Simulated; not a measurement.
# Resistance of the fcc Co(111) / fcc Al(111) interface, part 2 of 3

How much resistance does one fcc Co(111) / fcc Al(111) interface add to a current across the layers? Experiment: current-perpendicular-to-plane resistances of sputtered multilayers at 4.2 K give 2AR* = 11.1 ± 0.02 fΩ m² and a spin-asymmetry γ = 0.05 (J. Bass, CPP magnetoresistance of magnetic multilayers: a critical review, arXiv:1511.07387 (2015), Table 13). Those interfaces are textured, rough and intermixed over some layers.

unnamed code; plane-wave DFT, PBE, PAW files, collinear spin; ballistic transport by layer matching (Landauer), zero bias (the session's first sound run).

So far. Step 2 (Transmission: PBE): Open channels over k1 and k2. At -0.0180 eV from the Fermi level (the log's summary may quote the solved energy on the other side of it), spin up.

## (2) Transmission: PBE (continued)

Transmission over k1 and k2. At -0.0180 eV from the Fermi level (the log's summary may quote the solved energy on the other side of it), spin down.

Ten even steps from '_' (0.000) to '@' (0.940), each cell a mean:
```
==++%%@@##**##**==##****%%@@##++++==--::++%%==--**##::..==++
++@@@@@@%%++++++--==++++++%%@@@@%%++--==--==________--====::
%%@@@@@@%%==------::------==##%%@@@@##==----__________::--::
%%**++++--....::------==--::..::====++**####____________::%%
****++==::::..::::----==--::....::::==++**##==____________++
====++--::--::....::::--::::....::------========--______..++
##**==::::====::....::--==--::....::==----::++##%%##--====%%
%%**++--::--==::::----==++++==--::::::====::--++**##==------
**##++==::====::--====++********====--::--==----==++%%--==::
++@@%%++::--::::::--==****######**++==--::::--::--++@@@@==++
++##@@@@++..........--++**########**++--::........--%%@@%%==
==++%%@@%%--..::....::--++**########**==--......::..**@@@@##
--++==@@##==--::--::::--==++****##****++==--::::==::--++##@@
++--==--##++++----==--------==++****++==----::--**::--==++##
##------++##**++--::--==::::::::--====--::..::::++::--==**##
##**::--::**##++--------==::....::----::......::++::::--==++
==::________..--==##++--::--....::::::--::::....--::--==**++
%%++____________++%%**++==--....::--++++====--::....--==++##
##++..__________..++**##**####--::::::::--::::::::--####**##
--::==--________..==::--##@@@@@@##======--::--====**@@@@@@@@
--++==::--::..__--==--====++##@@@@%%++++**==++**++++@@@@@@**
++==::--**%%**==**%%**==--==++++++**######**==**####%%##++==
```
Columns: k1 (b1) from -0.5 to 0.481; rows upwards: k2 (b2) from -0.5 to 0.481.

Spin density in the ca plane at fractional y = 0.000, with atoms of Co and Al within 0.2 Å of it.

Ten even steps from '0' (0.0 e/Å³) to '9' (4.8 e/Å³), each cell a mean:
```
00000000155000000000000000000000000000000000
00000000010000000000000000000000000000000000
00000000000000000000000000000000000000000000
00000000000000000000000000000000000000000000
00000000000000000000000000000000000000000000
00000000000000000000000000000000000000000000
00000000032000000000000000000000000000000000
00000000298100000000000000000000000000000000
```
Columns run along c (16.0 Å, from fractional 0.21 to 0.61 of the cell), rows up along a (2.7 Å). Atoms in or near the plane, at fractional coordinates: Co at (0.29, 0.00), Al at (0.44, 0.00).

Electrostatic potential energy in the ca plane at fractional y = 0.000, with atoms of Co and Al within 0.2 Å of it. With pseudopotentials it is smooth inside the atoms' cores, unlike the true potential.

Ten even steps from '0' (-27 eV) to '9' (14 eV), each cell a mean:
```
99999996000179999999999657657999999999999999
89998898411589889998899755568998888999988899
68886689867897668876789976789998667899866789
47874479999996447864589998899997556899865689
57875579988997558875689987889997657899865689
78988888633688789987899865578998778999877789
99999997100279999999999656657999889999988999
99999995000069999999998668757999999999999999
```
Columns run along c (16.0 Å, from fractional 0.21 to 0.61 of the cell; values clipped at the 3rd and 97th percentile), rows up along a (2.7 Å). Atoms in or near the plane, at fractional coordinates: Co at (0.29, 0.00), Al at (0.44, 0.00).

ELF in the ca plane at fractional y = 0.000, with atoms of Co and Al within 0.2 Å of it. It is the smooth field of the valence electrons, not physical close to the nuclei.

Ten even steps from '0' (0.07) to '9' (0.95), each cell a mean:
```
22222221488312222222235400015446765312467654
11211121133112111211124531145446775423467654
11211112111121111211112455554345666434566654
11111102222211111111102456654344455544554443
11111112211211111211112456654345556544555553
11211111121121111211113443355445666433566654
12221221366212212221234410025446775322467654
22222321599412322222345401005545665212466654
```
Columns run along c (16.0 Å, from fractional 0.21 to 0.61 of the cell), rows up along a (2.7 Å). Atoms in or near the plane, at fractional coordinates: Co at (0.29, 0.00), Al at (0.44, 0.00).

The larger of the two leads' potential steps is 4.5 meV from period to period, small in itself. The program estimates the junction's conductance to 0.7 % from the k-mesh, 0.3 % from the leads' distance from neutral and 0.9 % from their steps.

## (3) Resistance: PBE

This step: plane-wave DFT, PBE, PAW files, collinear spin; ballistic transport by layer matching (Landauer), zero bias; specific resistance of one interface, 1/T less the mean of the leads' 1/N.

Numbers from this step:

| Quantity | Value |
| --- | --- |
| area resistance | 0.3786 fΩ m² |
| T over the leads' mean channel count | 0.4404 |
| spin asymmetry γ | 0.7246 (R down - R up) / (R down + R up) |
| twice the interface resistance (2AR, or 2AR* for magnets) | 1.594 fΩ m² |

2AR*, the mean of the two spins' resistances, is 1.59 fΩ m² here, against 11.1 measured.

By hand, with means over the energies near the Fermi level: RA per spin = A (h/e²)(1/T − ½[1/N₁ + 1/N₂]); spin up: 6.237×10⁻²⁰ m² × 25 813 Ω × (1/0.7549 − ½[1/0.8103 + 1/1.150]) = 0.439 fΩ m²; spin down: 6.237×10⁻²⁰ m² × 25 813 Ω × (1/0.4226 − ½[1/2.238 + 1/1.150]) = 2.75 fΩ m². The spins conduct in parallel, so 1/RA = 1/0.439 + 1/2.75 and RA = 0.379 fΩ m²; γ = (2.75 − 0.439)/(2.75 + 0.439) = 0.72, and 2AR* = (0.439 + 2.75)/2 = 1.59 fΩ m².

## (4) Transmission: PBE, coarse mesh, least span asked of the mesh across the current 40 Å

The same cell on a mesh a third as fine shows what a quick run would give. To save time only the energies from -0.06 to 0.06 eV are solved. The mesh is 18×18 and the cutoff, the files' own for this level, 420 eV.

This step: plane-wave DFT, PBE, PAW files, collinear spin; ballistic transport by layer matching (Landauer), zero bias.

File input.yaml:

```yaml
crystal:
  lattice:
    - [2.6836692521, 0.0, 0.0]
    - [-1.341834626, 2.3241257477, 0.0]
    - [0.0, 0.0, 39.966239671]
  atoms:
    - { symbol: Co, position: [0.0, 0.0, 0.025021118], spin: 2.0 }
    - { symbol: Co, position: [0.3333333333, 0.6666666667, 0.0696095145], spin: 2.0 }
    - { symbol: Co, position: [0.6666666667, 0.3333333333, 0.1141979109], spin: 2.0 }
    - { symbol: Co, position: [0.0, 0.0, 0.1587863074], spin: 2.0 }
    - { symbol: Co, position: [0.3333333333, 0.6666666667, 0.2033747038], spin: 2.0 }
    - { symbol: Co, position: [0.6666666667, 0.3333333333, 0.2479631003], spin: 2.0 }
    - { symbol: Co, position: [0.0, 0.0, 0.2925514967], spin: 2.0 }
    - { symbol: Co, position: [0.3333333333, 0.6666666667, 0.3371398932], spin: 2.0 }
    - { symbol: Co, position: [0.6666666667, 0.3333333333, 0.3817282896], spin: 2.0 }
    - { symbol: Al, position: [0.0, 0.0, 0.4372838452] }
    - { symbol: Al, position: [0.3333333333, 0.6666666667, 0.5038065599] }
    - { symbol: Al, position: [0.6666666667, 0.3333333333, 0.5703292745] }
    - { symbol: Al, position: [0.0, 0.0, 0.6368519892] }
    - { symbol: Al, position: [0.3333333333, 0.6666666667, 0.7033747038] }
    - { symbol: Al, position: [0.6666666667, 0.3333333333, 0.7698974185] }
    - { symbol: Al, position: [0.0, 0.0, 0.8364201332] }
    - { symbol: Al, position: [0.3333333333, 0.6666666667, 0.9029428478] }
    - { symbol: Al, position: [0.6666666667, 0.3333333333, 0.9694655625] }
magnetization:
  spin_polarized: true
kpoints:
  mp_grid: { grid: [16, 16, 1] }
hamiltonian:
  xc: pbe
scf:
  occupations: { method: fermi_dirac, width: 0.1 }
output:
  transmission:
    leads: [[3, 4], [12, 13]]
    kmesh: [18, 18]
    e_range: [-0.06, 0.06]
    de: 0.04
  write_potential: true
  write_density: true
  volumetric_format: npy
```

Command:

```bash
> dft run input.yaml --threads 4 --pin off --max-ram 15360MiB --backend cpu --events-out ev --progress --plain --runs-dir out
```

Numbers of over 12 decimals in the logs are rounded to 6 here.

Output:

```text
[...]
Crystal: 18 atoms, lattice volume = 249.277 Å³
Basis set: ecut = 420 eV, 4939 PW (Γ)
Bands: 119, of which v1, the nominal top of the filled ones, is band 90 counted from 1 (89 counted from 0)
Symmetry: 12 space group operations
[...]
k-points: 30 of 256
[...]
Starting moments: Σ|m| = 18 μB on 9 of 18 sites
[...]
SCF iter   1: F=—  HF=-50970.415496 eV  |F-HF|=—  |Δ(HF+E_count)|=         —  Δρ=7.99e-2 (↑2.31e-2 ↓7.99e-2)  dr2=4.74e2  dr2_m=2.42e0  M=18.241 μB ∫|m|=18.722 μB  β_m=0.30  ethr=3.10e-3  ⟨swp⟩=7.1  Hψ=28347  notcnv=0  defer=139
[...]
SCF iter  21: F=-50970.628179 eV  HF=-50970.628179 eV  |F-HF|=4.98e-8  |Δ(HF+E_count)|=   1.60e-9  Δρ=2.76e-6 (↑8.16e-7 ↓2.76e-6)  dr2=5.14e-8  dr2_m=2.46e-9  M=15.176 μB ∫|m|=16.524 μB  ethr=3.88e-11  ⟨swp⟩=8.9  Hψ=24231  notcnv=0
SCF 1 converged in 21 iterations: F = -50970.628179 eV  dr2 = 5.14e-8
[...]
transmission: 238 of 2368 steps passed
transmission: 478 of 2368 steps passed
[...]
transmission: 2368 of 2368 steps passed
SCF converged after 21 iterations
Magnetization: 15.1762 μB (97.5881 up, 82.4119 down)
Absolute magnetization: 16.5279 μB (∫|ρ↑−ρ↓|, with the PAW one-centre terms)
[...]
Per-site moments (μB) at R_I (Å): [(1.585538, 0.974088), (1.809098, 0.974088), (1.778690, 0.974088), (1.785257, 0.974088), (1.784494, 0.974088), (1.785257, 0.974088), (1.778690, 0.974088), (1.809098, 0.974088), (1.585538, 0.974088), (-0.011009, 1.107014), (0.00349198, 1.107014), (0.000620092, 1.107014), (-5.111403864136551e-5, 1.107014), (0.00101161, 1.107014), (-5.111403863998375e-5, 1.107014), (0.000620092, 1.107014), (0.00349198, 1.107014), (-0.011009, 1.107014)]
Free energy (F): -50970.628179 eV
[...]
Internal energy: -50970.102385 eV  (E = F + TS)
E sigma→0 (E₀):  -50970.365282 eV
Entropy (-TS):   -0.525795 eV (-29.211 meV/atom)
Fermi energy:    12.037417 eV
[...]
--- Band table (eV; the first three rows and the last of 60) ---
  k-point 0 ↑: bands = [... 86 lower, 10.2531, 10.3010, 10.3010, 10.3858, 10.3858, 10.4900, 10.6004, 10.6004, ... 25 higher]
  k-point 1 ↑: bands = [... 86 lower, 10.2452, 10.2828, 10.3492, 10.3744, 10.3945, 10.4663, 10.6106, 10.8314, ... 25 higher]
  k-point 2 ↑: bands = [... 86 lower, 10.3212, 10.3589, 10.3796, 10.3974, 10.4476, 10.4516, 10.6377, 10.6692, ... 25 higher]
  k-point 29 ↓: bands = [... 86 lower, 12.3597, 12.3773, 12.3974, 12.4094, 12.6570, 12.7373, 12.7725, 12.7912, ... 25 higher]
--- Transmission ---
  basis      : 55 plane waves across, 32 finite elements along
  points     : 37, standing for a mesh of 18 x 18
[...]
channels       : 8.271605e-1 up, 2.203704e0 down
    conductance    : none, the energies end too early or step too widely for 300 K: set another output.transmission.e_range or a lower de, or, where they end at an eighth of basis.ecutwfc, a higher one
    slowest decay  : 0.0469 /Å at (0.3333, 0.2222)
[...]
channels       : 1.188272e0 up, 1.188272e0 down
[...]
slowest decay  : 0.1653 /Å at (0.3333, 0.3333)
  junction   : crystal 0 to crystal 1, 8.32 to 26.08 Å
    transmission   : 7.620198e-1 up, 3.820735e-1 down
[...]
```

Elapsed: 83 s, on 4 threads of Arm Neoverse V1, shared host; peak memory 1.7 GiB; 5.4 min of CPU time.

The run finished; it serves as a test, and its numbers are not taken as the result.

## (5) Resistance: PBE, coarse mesh

This step: plane-wave DFT, PBE, PAW files, collinear spin; ballistic transport by layer matching (Landauer), zero bias; specific resistance of one interface, 1/T less the mean of the leads' 1/N.

Numbers from this step:

```
area resistance                                           : 0.3873 fΩ m²
T over the leads' mean channel count                      : 0.4359
spin asymmetry γ                                          : 0.7311 (R down - R up) / (R down + R up)
twice the interface resistance (2AR, or 2AR* for magnets) : 1.664 fΩ m²
```

2AR*, the mean of the two spins' resistances, is 1.66 fΩ m² here, against 1.59 in the first run; 43.6 % of the two leads' mean channel count pass, 44.0 % before.

## (6) Transmission: LDA

The functional changes to LDA at the same atoms, which shifts d bands against the Fermi level. To save time only the energies from -0.06 to 0.06 eV are solved. The mesh is 52×52 and the cutoff, the files' own for this level, 420 eV.

This step: plane-wave DFT, LDA, PAW files, collinear spin; ballistic transport by layer matching (Landauer), zero bias.

input.yaml, as its differences from that of step 4:

```diff
@@ -29,3 +29,3 @@
 hamiltonian:
-  xc: pbe
+  xc: lda
 scf:
@@ -35,3 +35,3 @@
     leads: [[3, 4], [12, 13]]
-    kmesh: [18, 18]
+    kmesh: [52, 52]
     e_range: [-0.06, 0.06]
```

Output:

```text
[...]
Crystal: 18 atoms, lattice volume = 249.277 Å³
Basis set: ecut = 420 eV, 4939 PW (Γ)
Bands: 119, of which v1, the nominal top of the filled ones, is band 90 counted from 1 (89 counted from 0)
Symmetry: 12 space group operations
[...]
k-points: 30 of 256
[...]
Starting moments: Σ|m| = 18 μB on 9 of 18 sites
[...]
SCF iter   1: F=—  HF=-50178.071155 eV  |F-HF|=—  |Δ(HF+E_count)|=         —  Δρ=7.61e-2 (↑3.50e-2 ↓7.61e-2)  dr2=4.21e2  dr2_m=1.44e0  M=17.504 μB ∫|m|=17.882 μB  β_m=0.30  ethr=3.10e-3  ⟨swp⟩=7.1  Hψ=28639  notcnv=0  defer=138
[...]
SCF iter  21: F=-50177.844578 eV  HF=-50177.844578 eV  |F-HF|=8.82e-8  |Δ(HF+E_count)|=   2.10e-9  Δρ=3.17e-6 (↑7.57e-7 ↓3.17e-6)  dr2=9.30e-8  dr2_m=3.40e-9  M=14.650 μB ∫|m|=15.577 μB  ethr=1.17e-11  ⟨swp⟩=8.8  Hψ=24788  notcnv=0
SCF 1 converged in 21 iterations: F = -50177.844578 eV  dr2 = 9.30e-8
[...]
transmission: 1614 of 16128 steps passed
transmission: 3230 of 16128 steps passed
[...]
transmission: 16128 of 16128 steps passed
SCF converged after 21 iterations
Magnetization: 14.6503 μB (97.3251 up, 82.6749 down)
Absolute magnetization: 15.5796 μB (∫|ρ↑−ρ↓|, with the PAW one-centre terms)
[...]
Per-site moments (μB) at R_I (Å): [(1.485139, 0.974088), (1.730814, 0.974088), (1.703960, 0.974088), (1.712495, 0.974088), (1.711093, 0.974088), (1.712495, 0.974088), (1.703960, 0.974088), (1.730814, 0.974088), (1.485139, 0.974088), (-0.010972, 1.107014), (0.00314445, 1.107014), (0.0002447, 1.107014), (-0.000248191, 1.107014), (0.000583327, 1.107014), (-0.000248191, 1.107014), (0.0002447, 1.107014), (0.00314445, 1.107014), (-0.010972, 1.107014)]
Free energy (F): -50177.844578 eV
[...]
Internal energy: -50177.297507 eV  (E = F + TS)
E sigma→0 (E₀):  -50177.571042 eV
Entropy (-TS):   -0.547071 eV (-30.393 meV/atom)
Fermi energy:    11.710382 eV
[...]
--- Band table (eV; the first three rows and the last of 60) ---
  k-point 0 ↑: bands = [... 86 lower, 10.1081, 10.1841, 10.1841, 10.2460, 10.2753, 10.2753, 10.4184, 10.4184, ... 25 higher]
  k-point 1 ↑: bands = [... 86 lower, 10.1074, 10.1566, 10.2276, 10.2644, 10.2837, 10.2967, 10.4310, 10.6097, ... 25 higher]
  k-point 2 ↑: bands = [... 86 lower, 10.1775, 10.1880, 10.2534, 10.2766, 10.2778, 10.3372, 10.4537, 10.4639, ... 25 higher]
  k-point 29 ↓: bands = [... 86 lower, 11.9860, 12.0019, 12.0264, 12.0380, 12.3063, 12.3888, 12.4243, 12.4413, ... 25 higher]
--- Transmission ---
  basis      : 55 plane waves across, 32 finite elements along
  points     : 252, standing for a mesh of 52 x 52
[...]
channels       : 7.803254e-1 up, 2.210059e0 down
[...]
slowest decay  : 0.0282 /Å at (0.4038, 0.1154)
[...]
channels       : 1.143121e0 up, 1.143121e0 down
[...]
slowest decay  : 0.0378 /Å at (0.3269, 0.2885)
  junction   : crystal 0 to crystal 1, 8.32 to 26.08 Å
    transmission   : 7.270915e-1 up, 4.498244e-1 down
[...]
```

The job ended after 2.3 min (4 threads; peak memory 1.7 GiB).

This step gave:

| Property | Result |
| --- | --- |
| free energy | -50177.8446 eV |
| energy at zero smearing | -50177.5710 eV |
| Fermi energy | 11.71 eV |
| magnetization | 14.65 μB |
| absolute magnetization | 15.58 μB |
| step of the lead's potential | 2.1 meV |
| step of the upper lead's potential | 3.3 meV |

Per spin. The transmission, zone mean by energy, zero at the Fermi level:

| energy (eV) | T up | T down |
| --- | --- | --- |
| -0.0600 | 0.717 | 0.439 |
| -0.0200 | 0.727 | 0.450 |
| 0.0200 | 0.738 | 0.464 |
| 0.0600 | 0.746 | 0.472 |

Nearest the Fermi level spin up passes 0.727 of 0.780 channels of the lower lead and spin down 0.450 of 2.21.

Between step 2 and this run (LDA) the value for the absolute magnetization moves from 16.5 μB to 15.6 μB (-6 %).

## (7) Resistance: LDA

This step: plane-wave DFT, LDA, PAW files, collinear spin; ballistic transport by layer matching (Landauer), zero bias; specific resistance of one interface, 1/T less the mean of the leads' 1/N.

Numbers from this step:

```
area resistance                                           : 0.3957 fΩ m²
T over the leads' mean channel count                      : 0.4549
spin asymmetry γ                                          : 0.6774 (R down - R up) / (R down + R up)
twice the interface resistance (2AR, or 2AR* for magnets) : 1.463 fΩ m²
```

2AR*, the mean of the two spins' resistances, is 1.46 fΩ m² here, against 1.59 in the first run; 45.5 % of the two leads' mean channel count pass, 44.0 % before.

## (8) Transmission: r2SCAN, cutoff 500 eV

The same with r2SCAN, the dearer rung. To save time only the energies from -0.06 to 0.06 eV are solved. The mesh is 52×52 and the cutoff, the files' own for this level, 500 eV.

This step: plane-wave DFT, r2SCAN, PAW files, collinear spin; ballistic transport by layer matching (Landauer), zero bias.

input.yaml, as its differences from that of step 6:

```diff
@@ -29,3 +29,3 @@
 hamiltonian:
-  xc: lda
+  xc: r2scan
 scf:
```

Total energies of two functionals don't compare. The cutoff isn't typed and follows the default for these files.

Output:

```text
[...]
Crystal: 18 atoms, lattice volume = 249.277 Å³
Basis set: ecut = 500 eV, 6253 PW (Γ), exchange–correlation on 80×80×1200 points (64 copies of the dense FFT grid, shifted against one another)
Bands: 119, of which v1, the nominal top of the filled ones, is band 90 counted from 1 (89 counted from 0)
Symmetry: 12 space group operations
[...]
k-points: 30 of 256
[...]
Starting moments: Σ|m| = 18 μB on 9 of 18 sites
[...]
SCF iter   1: F=—  HF=-51042.002070 eV  |F-HF|=—  |Δ(HF+E_count)|=         —  Δρ=8.04e-2 (↑1.44e-2 ↓8.04e-2)  dr2=3.26e2  dr2_τ=1.11e-1  dr2_m=3.59e0  M=18.716 μB ∫|m|=19.448 μB  β_m=1.00  ethr=3.10e-3  ⟨swp⟩=7.0  Hψ=28736  notcnv=0  defer=146
[...]
SCF iter  27: F=-51045.234456 eV  HF=-51045.234456 eV  |F-HF|=6.43e-8  |Δ(HF+E_count)|=   4.52e-8  Δρ=2.70e-6 (↑1.18e-6 ↓2.70e-6)  dr2=8.21e-8  dr2_τ=1.27e-10  dr2_m=2.41e-9  M=16.893 μB ∫|m|=19.323 μB  ethr=1.35e-11  ⟨swp⟩=9.6  Hψ=28878  notcnv=0
SCF 1 converged in 27 iterations: F = -51045.234456 eV  dr2 = 8.21e-8
[...]
transmission: 1565 of 15624 steps passed
transmission: 3127 of 15624 steps passed
[...]
transmission: 15624 of 15624 steps passed
this state was not tested for a lower state beside it, because the mixer in use, unlike msr1, does not test its closes by its own steps (another_mixer; see scf.mixing.algorithm and scf.lower_state_search)
SCF converged after 27 iterations
Magnetization: 16.8932 μB (98.4466 up, 81.5534 down)
Absolute magnetization: 19.3327 μB (∫|ρ↑−ρ↓|, with the PAW one-centre terms)
[...]
Per-site moments (μB) at R_I (Å): [(1.887548, 0.974088), (2.049114, 0.974088), (2.007392, 0.974088), (2.010083, 0.974088), (2.011144, 0.974088), (2.010083, 0.974088), (2.007392, 0.974088), (2.049114, 0.974088), (1.887548, 0.974088), (-0.00916962, 1.107014), (0.00341186, 1.107014), (0.000959602, 1.107014), (0.000530909, 1.107014), (0.001227, 1.107014), (0.000530909, 1.107014), (0.000959602, 1.107014), (0.00341186, 1.107014), (-0.00916962, 1.107014)]
Free energy (F): -51045.234456 eV
[...]
Internal energy: -51044.812677 eV  (E = F + TS)
E sigma→0 (E₀):  -51045.023566 eV
Entropy (-TS):   -0.421779 eV (-23.432 meV/atom)
Fermi energy:    12.138276 eV
[...]
--- Band table (eV; the first three rows and the last of 60) ---
  k-point 0 ↑: bands = [... 86 lower, 9.3710, 9.3710, 9.4158, 9.4158, 9.8092, 9.8092, 9.9802, 10.0445, ... 25 higher]
  k-point 1 ↑: bands = [... 86 lower, 9.3918, 9.4054, 9.4270, 9.4794, 9.7023, 9.7384, 9.8163, 10.1954, ... 25 higher]
  k-point 2 ↑: bands = [... 86 lower, 9.3889, 9.4511, 9.4584, 9.4809, 9.6078, 9.8242, 9.8350, 9.9877, ... 25 higher]
  k-point 29 ↓: bands = [... 86 lower, 12.6530, 12.6630, 12.7718, 12.7745, 12.8754, 12.9256, 12.9624, 13.0105, ... 25 higher]
--- Transmission ---
  basis      : 61 plane waves across, 31 finite elements along
  points     : 252, standing for a mesh of 52 x 52
[...]
channels       : 8.846154e-1 up, 2.051405e0 down
[...]
slowest decay  : 0.0484 /Å at (0.3269, 0.2115)
[...]
channels       : 1.160873e0 up, 1.160873e0 down
[...]
slowest decay  : 0.0758 /Å at (0.3269, 0.2885)
  junction   : crystal 0 to crystal 1, 8.32 to 26.08 Å
    transmission   : 8.143087e-1 up, 3.570489e-1 down
[...]
```

The job ended after 4.9 min (4 threads; peak memory 2.6 GiB; 19 min of CPU time).

This step gave:

```
free energy                        : -51045.2345 eV
energy at zero smearing            : -51045.0236 eV
Fermi energy                       : 12.14 eV
magnetization                      : 16.89 μB
absolute magnetization             : 19.33 μB
step of the lead's potential       : 9.6 meV
step of the upper lead's potential : 6.6 meV
```

Per spin. Table of transmission, zone mean by energy, zero at the Fermi level:

| energy (eV) | T up | T down |
| --- | --- | --- |
| -0.0600 | 0.814 | 0.351 |
| -0.0200 | 0.814 | 0.357 |
| 0.0200 | 0.815 | 0.361 |
| 0.0600 | 0.815 | 0.364 |

Nearest the Fermi level spin up passes 0.814 of 0.885 channels of the lower lead and spin down 0.357 of 2.05.

Between step 2 and this run (r2SCAN and cutoff 500 eV) the value for the absolute magnetization moves from 16.5 μB to 19.3 μB (+17 %).

(Continued in part 3 of 3.)

[Logs are printed without paths, hosts, clocks, repeated set-up lines and the standing remarks that a program may print on its own settings, such as how far it seeks lower states.]

[Hosts, paths, dates, database ids (printed as entryN), source tags and the programs' standing remarks are cut or masked in the printed files.]
